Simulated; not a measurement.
Here is a calculation.

Contents of input.yaml:

```yaml
crystal:
  lattice:
    - [4.02, 0.0, 0.0]
    - [0.0, 4.02, 0.0]
    - [0.0, 0.0, 4.02]
  atoms:
    - { symbol: Ba, position: [0.0, 0.0, 0.0] }
    - { symbol: Fe, position: [0.5, 0.5, 0.5], spin: 3.0 }
    - { symbol: O, position: [0.5, 0.0, 0.5] }
    - { symbol: O, position: [0.0, 0.5, 0.5] }
    - { symbol: O, position: [0.5, 0.5, 0.0] }
hamiltonian:
  xc: pbe
  pseudopotentials: { kind: paw }
magnetization:
  spin_polarized: true
kpoints:
  mp_grid: { grid: [7, 7, 7] }
scf:
  occupations: { method: fermi_dirac, width: 0.05 }
output:
  forces: true
  stress: true
  eigenvalues: true
```

Potentials or basis: built-in PAW.

Command:

```sh
$ dft run input.yaml --threads 2 --pin off --max-ram 5120MiB --backend cpu --events-out ev --progress --plain --runs-dir out
```

Problem. Estimate the band gap on the k mesh.

Solution. None (metal or under the smearing width).

Problem. Predict the absolute moment.

Solution. 3.93 μB per cell.

Caveat: a cell with one magnetic atom can't hold antiferromagnetic order, which such compounds often take; semilocal functionals often make such compounds metallic where correlation or magnetic order opens a gap, which also shifts bond lengths. Spin-orbit coupling is left out, which matters for the levels of Ba.

The PBE single point behind this (5 atoms in its input) needed 7.9 s (wall time) on 2 threads of Intel Xeon at 2.7 GHz, with a peak memory of 0.42 GiB. The host was shared with other jobs. The program was a development build.
